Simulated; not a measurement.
An input (plane waves, PAW) for SnPt3 that has something wrong with it:

```yaml
crystal:
  lattice:
    - [4.0609213536, 0.0, 0.0]
    - [0.0, 4.0609213536, 0.0]
    - [0.0, 0.0, 4.0609213536]
  atoms:
    - { symbol: Sn, position: [0.0, 0.0, 0.0] }
    - { symbol: Pt, position: [0.0, 0.5, 0.5] }
    - { symbol: Pt, position: [0.5, 0.0, 0.5] }
    - { symbol: Pt, position: [0.5, 0.5, 0.0] }
basis:
  ecutwfc: 420
  ecutrho_ratio: 4
kpoints:
  mp_grid: { grid: [8, 8, 8] }
hamiltonian:
  xc: pbe
scf:
  occupations: { method: gaussian, width: 0.05 }
  max_iter: 50
output:
  forces: true
  stress: true
total_charge: 4
```

Launched as:
```sh
dft run input.yaml --threads 4 --pin off --max-ram 7168MiB --backend cpu --events-out ev --progress --plain --runs-dir out
```

Task: What is wrong with it?

Result: A charge that the system can't hold. Against the sound input: total_charge: 4 (the cap on iterations is only a precaution).

What the program printed:

```
SCF iter   1: F=—  HF=-43683.254604 eV  |F-HF|=—  |Δ(HF+E_count)|=         —  Δρ=2.32e-1  dr2=3.62e1
SCF iter   2: F=—  HF=-43673.526595 eV  |F-HF|=—  |Δ(HF+E_count)|=    9.73e0  Δρ=8.97e-2  dr2=5.66e0
SCF iter   3: F=—  HF=-43671.941643 eV  |F-HF|=—  |Δ(HF+E_count)|=    1.58e0  Δρ=1.31e-2  dr2=1.01e-1
SCF iter   4: F=—  HF=-43671.950894 eV  |F-HF|=—  |Δ(HF+E_count)|=   9.25e-3  Δρ=3.44e-3  dr2=7.11e-3
SCF iter   5: F=—  HF=-43671.949832 eV  |F-HF|=—  |Δ(HF+E_count)|=   1.06e-3  Δρ=1.14e-3  dr2=7.43e-4
SCF iter   6: F=—  HF=-43671.949835 eV  |F-HF|=—  |Δ(HF+E_count)|=   2.90e-6  Δρ=2.13e-4  dr2=1.68e-5
SCF iter   7: F=—  HF=-43671.949833 eV  |F-HF|=—  |Δ(HF+E_count)|=   1.81e-6  Δρ=6.77e-5  dr2=2.60e-6
SCF iter   8: F=—  HF=-43671.949834 eV  |F-HF|=—  |Δ(HF+E_count)|=   7.79e-8  Δρ=2.25e-5  dr2=2.56e-7
SCF iter   9: F=-43671.949833 eV  HF=-43671.949833 eV  |F-HF|=4.07e-10  |Δ(HF+E_count)|=   1.24e-8  Δρ=3.62e-6  dr2=6.15e-9
```

```
SCF 1 converged in 9 iterations: F = -43671.949833 eV  dr2 = 6.15e-9
SCF converged after 9 iterations
Free energy (F): -43671.949833 eV
E sigma→0 (E₀):  -43671.947227 eV
Entropy (-TS):   -0.005213 eV (-1.303 meV/atom)
Fermi energy:    18.468654 eV
--- Forces (eV/Å), atoms counted from 1 ---
  atom   1  Sn     0.00000000     0.00000000     0.00000000
  atom   2  Pt     0.00000000     0.00000000     0.00000000
  atom   3  Pt     0.00000000     0.00000000     0.00000000
  atom   4  Pt     0.00000000     0.00000000     0.00000000
--- Stress (GPa, compression-positive) ---
        2.099509       0.000000       0.000000
        0.000000       2.099509       0.000000
        0.000000       0.000000       2.099509
  P = ⅓ Tr σ = 2.0995 GPa (20.995 kbar)
```

The run converged all the same, so nothing but a comparison shows the fault. The net charge is balanced by a uniform background. It ran for 0.93 s on 4 threads of AMD EPYC 9R45 96-Core Processor (Zen 5), on a shared host, peak memory 0.48 GiB. The run before the change (PBE, 420 eV, 8×8×8 mesh) gave:

```tsv
run	P (GPa)	gap on the mesh (eV)	cell moment (μB)	largest force component (eV/Å)
sound	0.0	metal	–	0.000
spoiled	2.1	metal	–	0.000
```

The chain of runs began from a cell as deposited in COD, expanded in volume.
